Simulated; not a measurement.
# SrCo2As2 (I4/mmm): relaxation of cell and atoms with PBEsol

Aim: the relaxation of cell and atoms of SrCo2As2 with PBEsol.

All numbers are computed with an electronic-structure code; they aren't measurements. Logs are shortened: lines on timing, memory, paths and dates and some standing lists are left out, and cuts for length are marked.

## 1. The crystal as given

Symmetry: I4/mmm, No. 139, tetragonal system. Conventional cell: a = 3.982 Å, b = 3.982 Å, c = 11.449 Å, α = 90.00°, β = 90.00°, γ = 90.00°. Sr (site symmetry 4/mmm) is surrounded by 8 As at 3.29 Å and 8 Co at 3.49 Å. Around As (site symmetry 4mm) lie 4 Co at 2.30 Å. Co (site symmetry -4m2) has 4 As at 2.30 Å as nearest neighbours.

The cell is a database's computed one.

## 2. Relaxation of cell and atoms, PBEsol, collinear spin, ferromagnetic start

input.yaml

```yaml
crystal:
  lattice:
    - [-1.9907572976, 1.9907572976, 5.7243631815]
    - [1.9907572976, -1.9907572976, 5.7243631815]
    - [1.9907572976, 1.9907572976, -5.7243631815]
  atoms:
    - { symbol: Sr, position: [0.0, 0.0, 0.0] }
    - { symbol: As, position: [0.64864529, 0.64864529, 0.0] }
    - { symbol: As, position: [0.35135471, 0.35135471, 0.0] }
    - { symbol: Co, position: [0.25, 0.75, 0.5], spin: 2.0 }
    - { symbol: Co, position: [0.75, 0.25, 0.5], spin: 2.0 }
hamiltonian:
  xc: pbesol
  pseudopotentials: { kind: paw }
magnetization:
  spin_polarized: true
kpoints:
  mp_grid: { grid: [9, 9, 9] }
scf:
  occupations: { method: fermi_dirac, width: 0.05 }
output:
  forces: true
  stress: true
  eigenvalues: true
relax:
  f_tol: 0.01
  max_steps: 40
  cell: { stress_tol: 0.05 }
```

Potentials or basis: built-in PAW.

Command:

```bash
> dft run input.yaml --threads 2 --pin off --max-ram 5632MiB --backend cpu --events-out ev --progress --plain --runs-dir out
```

Log:

```text
Warning: RAYON_NUM_THREADS=2 ignored (pool sized by the plan → 2); use --threads N
basis.fft_grid_basis auto: the FFT boxes are laid along the combinations [[1, 0, 1], [0, 1, 1], [0, 0, 1]] of the cell's own vectors, 3.982, 3.982 and 6.379 Å long. The dense box has 27×27×45 points. Along the cell's own vectors, as sized, it would have 45×45×45, 2.78 times as many. Of the 16 symmetry operations that the crystal satisfies within crystal.symmetry.tolerance (time reversal apart; of a slab, those that keep its plane) the dense box along the cell's own vectors carries 16, and the one as laid loses 12 of those. basis.fft_grid_basis: typed keeps the cell's own vectors: state it where this run's energies or levels are differenced outside the engine with another run's, or held beside a run that keeps those vectors.
Engine: dft, aarch64-unknown-linux-gnu
Pseudopotentials: kind: paw
Pseudopotential: Sr, paw, valence charge 10, recommended cutoff 420 eV (normal), Sr.paw
Pseudopotential: As, paw, valence charge 15, recommended cutoff 420 eV (normal), As.paw
Pseudopotential: Co, paw, valence charge 17, recommended cutoff 420 eV (normal), Co.paw
Functional definition: PBEsol
  exchange = pbesol_x
  correlation = pbesol_c
Crystal: 5 atoms, lattice volume = 90.745 Å³
Basis set: ecut = 420 eV, 1807 PW (Γ), FFT grids on a1+a3, a2+a3, a3, exchange–correlation on 54×54×90 points (8 copies of the dense FFT grid, shifted against one another)
Bands: 47, of which v1, the nominal top of the filled ones, is band 37 counted from 1 (36 counted from 0)
Symmetry: 16 space group operations
Space group: I4/mmm (ITA 139), of the structure as read, at distance tolerance 4.5e-5 Å
Magnetic group: BNS 139.531 (UNI 1191), of the structure as read, at distance tolerance 4.5e-5 Å
k-points: 75 of 729
Non-local potential: Sr, projectors of the file, l = 0: 3, l = 1: 2, l = 2: 2
Non-local potential: As, projectors of the file, l = 0: 2, l = 1: 2, l = 2: 3, l = 3: 1
Non-local potential: Co, projectors of the file, l = 0: 3, l = 1: 2, l = 2: 3, l = 3: 1
PAW form: soft (Blöchl's): semilocal exchange-correlation on the pseudo side does not see the compensation charge
PAW frozen core: Sr, regenerated for the run's functional, and the local potential with it (the file was generated under x = pbe(κ = 0.804, μ = 0.2195149727645171), c = pbe(β = 0.06672455060314922))
PAW frozen core: As, regenerated for the run's functional, and the local potential with it (the file was generated under x = pbe(κ = 0.804, μ = 0.2195149727645171), c = pbe(β = 0.06672455060314922))
PAW frozen core: Co, regenerated for the run's functional, and the local potential with it (the file was generated under x = pbe(κ = 0.804, μ = 0.2195149727645171), c = pbe(β = 0.06672455060314922))
PAW one-centre angular grid: Sr, 110 points (default); XC on 64 Gauss nodes
PAW one-centre angular grid: As, 590 points (default); XC on 64 Gauss nodes
PAW one-centre angular grid: Co, 590 points (default); XC on 64 Gauss nodes
Initial density: superposition of atomic densities (chi_scale 0.1, normalization cell, long waves kept (reshape's long-wave potential 0.01 eV rms))
Starting moments: Σ|m| = 4 μB on 2 of 5 sites
Initial wavefunctions: pseudopotential atomic-orbital guess
Functional: x = pbesol(κ = 0.804, μ = 0.12345679012345678), c = pbesol(β = 0.046)
SCF iter   1: F=—  HF=-23307.980426 eV  |F-HF|=—  |Δ(HF+E_count)|=         —  Δρ=7.08e-2 (↑7.08e-2 ↓6.37e-2)  dr2=1.40e1  dr2_m=4.27e-2  M=3.517 μB ∫|m|=3.821 μB  β_m=0.30  ethr=3.10e-3  ⟨swp⟩=7.4  Hψ=30341  notcnv=0  defer=12
Mixer restart at iter 1: flushing history
preconditioner: auto → Kerker (q_TF=auto, 2.637 Å⁻¹)  [metal: Δε(μ)=0.002 eV  Ē_g=9.601 eV  σ=0.050 eV  W_gap=0.01  n_scr=32 (ndim 8)  ℏωp=23.4 eV  f_vac=0.000  D(μ)=5.81/eV (n_scr^D=62)]
spin=Collinear: Kerker preconditioning applied to the charge; magnetization (m = ρ↑ − ρ↓) channel mixes plain (no charge-response kernel on spin).
SCF iter   2: F=—  HF=-23304.244997 eV  |F-HF|=—  |Δ(HF+E_count)|=    3.74e0  Δρ=1.66e-2 (↑1.66e-2 ↓1.51e-2)  dr2=1.07e0  dr2_m=8.30e-2  M=3.288 μB ∫|m|=3.569 μB  β_m=0.31  ethr=3.10e-3  ⟨swp⟩=3.0  Hψ=15742  notcnv=0  defer=287
SCF iter   3: F=—  HF=-23304.848391 eV  |F-HF|=—  |Δ(HF+E_count)|=   6.03e-1  Δρ=2.38e-2 (↑1.30e-2 ↓2.38e-2)  dr2=4.76e-1  dr2_m=2.00e-1  M=3.016 μB ∫|m|=3.307 μB  β_m=0.66  ethr=1.45e-3  ⟨swp⟩=2.1  Hψ=9312  notcnv=0  defer=308
SCF iter   4: F=—  HF=-23306.416448 eV  |F-HF|=—  |Δ(HF+E_count)|=    1.57e0  Δρ=4.27e-2 (↑6.29e-3 ↓4.27e-2)  dr2=1.37e0  dr2_m=3.90e-1  M=2.345 μB ∫|m|=2.656 μB  β_m=0.22  ethr=6.43e-4  ⟨swp⟩=2.7  Hψ=10217  notcnv=0  defer=308  recentre
SCF iter   5: F=—  HF=-23306.117277 eV  |F-HF|=—  |Δ(HF+E_count)|=   2.99e-1  Δρ=1.91e-2 (↑1.91e-2 ↓1.45e-2)  dr2=2.05e-1  dr2_m=2.00e-1  M=2.561 μB ∫|m|=2.858 μB  β_m=0.33  ethr=6.43e-4  ⟨swp⟩=2.7  Hψ=10162  notcnv=0  defer=308
SCF iter   6: F=—  HF=-23307.027303 eV  |F-HF|=—  |Δ(HF+E_count)|=         —  Δρ=3.60e-2 (↑3.60e-2 ↓2.76e-2)  dr2=1.52e-1  dr2_m=8.22e-1  M=1.329 μB ∫|m|=1.537 μB  β_m=0.79  ethr=2.77e-4  ⟨swp⟩=3.0  Hψ=11494  notcnv=0  defer=317
Mixer restart at iter 6: flushing history
SCF iter   7: F=—  HF=-23307.275757 eV  |F-HF|=—  |Δ(HF+E_count)|=   2.48e-1  Δρ=3.22e-2 (↑9.03e-3 ↓3.22e-2)  dr2=1.08e0  dr2_m=1.19e-1  M=1.233 μB ∫|m|=1.369 μB  β_m=0.89  ethr=2.05e-4  ⟨swp⟩=2.7  Hψ=14381  notcnv=0  defer=317
SCF iter   8: F=—  HF=-23307.767489 eV  |F-HF|=—  |Δ(HF+E_count)|=   4.92e-1  Δρ=3.21e-2 (↑3.21e-2 ↓1.70e-2)  dr2=9.75e-1  dr2_m=5.16e-2  M=1.095 μB ∫|m|=1.220 μB  β_m=0.71  ethr=2.05e-4  ⟨swp⟩=3.7  Hψ=17925  notcnv=0  defer=314
[... 129 lines left out ...]
basis re-selected at this cell: Δ(F+E_penalty+E_count) = +9.304e-4 eV, ΔP = -0.012 GPa vs the last step (what re-selecting the basis moved, of the pressure what is left beyond the Pulay correction that the steps carried, after the strain that the cell walked since its last selection, with what the two solves' SCF thresholds leave and, on support functions, any second-order correction that the steps lacked; it is no measure of the basis error at this ecutwfc). This SCF's stress stands 1.45e-2 GPa from its target on what of the cell is left free (relax.cell.stress_tol is 5.00e-2 GPa) and its largest allowed force component is 1.04e-3 eV/Å (relax.f_tol is 1.00e-2 eV/Å): within both
SCF converged after 10 iterations
Magnetization: 0.8572 μB (37.4286 up, 36.5714 down)
Absolute magnetization: 0.9509 μB (∫|ρ↑−ρ↓|, with the PAW one-centre terms)
Spin contamination: 0.0244 ħ² per cell (⟨S²⟩ above its minimum at these occupations)
Per-site moments (μB) at R_I (Å): [(0.010039705701486667, 1.3251979983164064), (-0.0006843517163901006, 0.9474914057744271), (-0.0006843517163899971, 0.9474914057744266), (0.4204726431238298, 0.9474914057744266), (0.42047264312382954, 0.9474914057744266)]
Free energy (F): -23307.489517 eV
Harris-Foulkes:  -23307.489517 eV  (|F-HF|=1.46e-11)
Internal energy: -23307.460635 eV  (E = F + TS)
E sigma→0 (E₀):  -23307.475076 eV
Entropy (-TS):   -0.028882 eV (-5.776 meV/atom)
Fermi energy:    13.493196 eV
--- Per-component energies (eV) ---
  E_band       = -1078.251402
  E_kinetic    = 1369.116196
  E_local      = -12779.554770  (includes V_loc(G=0)·N_el)
  E_nonlocal   = -210.661572
  E_hartree    = 5922.592692
  E_xc         = -647.468317
  E_vxc        = -733.103697  (∫ρ·V_xc dr)
  E_paw        = -9204.468782  (= ΣΔE_a)
  E_vpaw       = -569.232755  (= ΣTr[D̂ρ^β])
  E_aug_tail   = 0.000141  (compensation charges beyond the density's cutoff)
  E_ewald      = -7759.460267
  E_core_change = 2.444043  (= ΣΔE_core)
  E_smearing   = -0.028882  (= −TS)
  E_closure    = -0.000000  (closes the sum)
  Σ components = -23307.489517   (vs F -23307.489517, Δ=0.00e0)
--- Forces (eV/Å), atoms counted from 1 ---
  atom   1  Sr     0.00000000     0.00000000     0.00000000
  atom   2  As     0.00000000     0.00000000    -0.00104203
  atom   3  As     0.00000000     0.00000000     0.00104203
  atom   4  Co     0.00000000     0.00000000     0.00000000
  atom   5  Co     0.00000000    -0.00000000     0.00000000
  max |Σ_I F_I| component: 2.17e-18 eV/Å
--- Stress (GPa, compression-positive) ---
       -0.014490       0.000000       0.000000
        0.000000      -0.014490       0.000000
        0.000000       0.000000      -0.000578
  P = ⅓ Tr σ = -0.0099 GPa (-0.099 kbar)
--- Band table (eV; the first three rows and the last of 150) ---
  k-point 0 ↑: bands = ["-81.2916", "-81.2813", "-44.8563", "-44.8563", "-44.7998", "-44.7998", "-44.5770", "-44.5648", "-22.1860", "-22.1860", "-22.1859", "-22.1859", "-22.1794", "-22.1739", "-22.1702", "-22.1678", "-22.1551", "-22.1527", "-21.7249", "-3.8581", "-3.7487", "-3.7487", "0.4146", "2.5918", "7.5349", "9.5469", "9.6758", "9.6758", "10.2958", "10.3746", "10.3746", "11.9702", "12.0389", "12.4912", "12.6741", "12.6741", "12.8775", "14.1105", "15.5113", "15.5113", "16.3458", "16.9109", "17.7579", "17.9365", "18.5581", "18.6247", "19.2854"]
  k-point 1 ↑: bands = ["-81.2910", "-81.2820", "-44.8571", "-44.8491", "-44.8073", "-44.7992", "-44.5762", "-44.5654", "-22.1871", "-22.1862", "-22.1861", "-22.1858", "-22.1792", "-22.1737", "-22.1697", "-22.1677", "-22.1551", "-22.1529", "-21.7198", "-3.8394", "-3.8058", "-3.7816", "0.6234", "2.5624", "7.7573", "9.3237", "9.6413", "9.7119", "9.8697", "10.4160", "10.4205", "11.9470", "12.0582", "12.3661", "12.3716", "12.4970", "13.1278", "13.8105", "14.5744", "16.1541", "16.5071", "17.1002", "18.0623", "18.6012", "18.6577", "19.0911", "19.1674"]
  k-point 2 ↑: bands = ["-81.2894", "-81.2835", "-44.8592", "-44.8308", "-44.8261", "-44.7976", "-44.5743", "-44.5672", "-22.1892", "-22.1871", "-22.1864", "-22.1856", "-22.1790", "-22.1733", "-22.1685", "-22.1672", "-22.1555", "-22.1534", "-21.7072", "-3.9174", "-3.8639", "-3.7960", "1.1378", "2.5199", "8.0152", "8.8786", "8.9516", "9.8120", "9.9007", "10.4307", "10.6350", "11.7444", "11.9513", "12.1259", "12.1329", "12.1974", "13.2514", "13.3943", "13.8988", "15.7737", "17.2228", "17.3423", "17.7027", "18.2092", "18.8496", "19.0782", "20.5837"]
  k-point 74 ↓: bands = ["-80.7920", "-80.7823", "-44.3166", "-44.3165", "-44.2625", "-44.2624", "-44.1933", "-44.1816", "-22.1885", "-22.1880", "-22.1850", "-22.1848", "-22.1813", "-22.1745", "-22.1688", "-22.1662", "-22.1544", "-22.1525", "-21.7167", "-3.8916", "-3.7881", "-3.7343", "1.0741", "1.8603", "8.3466", "9.4126", "9.7930", "9.9485", "10.1764", "10.4130", "10.9524", "12.0612", "12.6054", "12.7134", "12.9703", "13.3816", "13.6324", "13.7864", "15.0942", "15.5490", "15.8891", "16.9176", "17.9561", "18.0859", "18.3118", "19.0722", "19.3930"]
--- Relaxed structure (7 steps of the walk, 6 accepted, 1 SCFs on fresh bases) ---
  F+E_penalty+E_count = -23307.48951696 eV   max|allowed force component| = 1.042e-3 eV/Å   (the final SCF, on the basis selected at the relaxed cell)
  cell:  # Å, volume = 87.1106 Å³
    - [-1.9482868279377774, 1.9482868279377774, 5.73726632639035]
    - [1.9482868279377774, -1.9482868279377774, 5.73726632639035]
    - [1.9482868279377774, 1.9482868279377774, -5.73726632639035]
  atoms:
    - { symbol: Sr, position: [5.682040804064071e-21, 5.6820408040642215e-21, 1.0543538960569055e-34] }
    - { symbol: As, position: [0.643972571807912, 0.643972571807912, 2.89086690634849e-35] }
    - { symbol: As, position: [0.3560274281920879, 0.3560274281920879, 8.793128726668805e-36] }
    - { symbol: Co, position: [0.24999999999999997, 0.7499999999999999, 0.49999999999999994] }
    - { symbol: Co, position: [0.7499999999999999, 0.24999999999999997, 0.49999999999999994] }
```

Wall time 3.8 min (2 threads of Arm Neoverse V2, shared host); peak memory 0.72 GiB.

Results:

| Quantity | Value |
| --- | --- |
| Free energy | -23307.4895 eV |
| Relaxed volume | 17.42 Å³/atom |
| Relaxed cell | a = 6.365 Å, b = 6.365 Å, c = 6.365 Å, α = 144.35°, β = 144.35°, γ = 51.30° |
| Space group after relaxing (to 0.05 Å) | I4/mmm (No. 139) |
| Energy gained by relaxing | 10.2 meV/atom |
| Ionic steps | 7 |
| Pressure after relaxing | 0.0 GPa |
| Band gap on the k mesh | none (metal or under the smearing width) |
| Net moment | 0.86 μB per cell |
| Absolute moment | 0.95 μB per cell |
| Site moments | Sr +0.01; As -0.00; Co +0.42 μB |

Step by step:
| step | energy change (eV) | largest force (eV/Å) | volume (Å³) |
| --- | --- | --- | --- |
| 1 | 0.0000 | 0.2644 | 90.75 |
| 2 | -0.0438 | 0.1360 | 85.89 |
| 3 | -0.0491 | 0.0006 | 87.01 |
| 4 | -0.0503 | 0.0230 | 87.08 |
| 5 | -0.0516 | 0.0008 | 87.07 |
| 6 | -0.0517 | 0.0009 | 87.11 |
| 7 | -0.0508 | 0.0010 | 87.11 |

Final structure:
```
CELL_PARAMETERS angstrom
-1.94829 1.94829 5.73727
1.94829 -1.94829 5.73727
1.94829 1.94829 -5.73727
ATOMIC_POSITIONS crystal
Sr 0.00000 0.00000 0.00000
As 0.64397 0.64397 0.00000
As 0.35603 0.35603 0.00000
Co 0.25000 0.75000 0.50000
Co 0.75000 0.25000 0.50000
```

Caveat: the plane-wave basis is chosen anew once the cell has moved, so the energies of steps on either side of that aren't comparable; the PAW data sets come from PBE, with cores solved anew for the run's functional, which leaves a small shift of forces and pressure.
